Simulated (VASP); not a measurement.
# TaRu under changes of volume

One of the cells (16.110 Å³/atom); the others are scaled copies at fixed shape and fractional positions:

```xyz
2
Lattice="3.0732 0.0000 0.0000 0.0000 3.0732 0.0000 0.0000 0.0000 3.4114" Properties=species:S:1:pos:R:3 pbc="T T T"
Ta    1.5366    1.5366    1.7057
Ru    0.0000    0.0000    0.0000
```

```yaml
Program: VASP 6.6.1
Functional: PBEsol
Potentials_or_basis: VASP PAW PBE potentials, release 64 (Ta_pv, Ru_pv)
Cutoff: 520 eV
k_mesh: 9 × 9 × 8
Occupations: fermi-dirac, width 0.05 eV
Spin: no spin polarisation
```

| volume (Å³/atom) | energy over the lowest point (meV/atom) | pressure (GPa) |
| --- | --- | --- |
| 14.846 | 25.94 | 13.0 |
| 15.162 | 6.76 | 6.4 |
| 15.478 | 0.00 | 0.4 |
| 16.110 | 18.79 | -9.7 |
| 16.426 | 42.17 | -14.1 |
| 16.742 | ? | ? |

Problem. What does the run at 16.742 Å³/atom give?

Solution. Energy over the lowest point 73.63 meV/atom; pressure -17.9 GPa.

Worked out: A Birch-Murnaghan fit of order 3 (a polynomial in V^(-2/3)) to the other rows has its minimum at 15.51 Å³/atom with B0 = V·E''(V) = 274 GPa and B' = 4.3 at fixed shape and positions, which overstates the stiffness. It gives 73.62 meV/atom at 16.742 Å³/atom, against the run's 73.63, and -dE/dV = -17.8 GPa, against -17.9.

Energies are extrapolated to zero smearing.

Caveats: the PAW data sets were made with another functional, which shifts forces and pressure a little.

Cost: 6 timed runs behind this (PBEsol equation of state; inputs of 2 atoms) took 26 to 34 s of wall time each (median 30 s), on one MPI rank of Intel Xeon Platinum 8259CL (Skylake/Cascade Lake). Launch command: `mpirun -np 1 vasp_std > vasp.out`. The hosts were shared, so the times are rough.
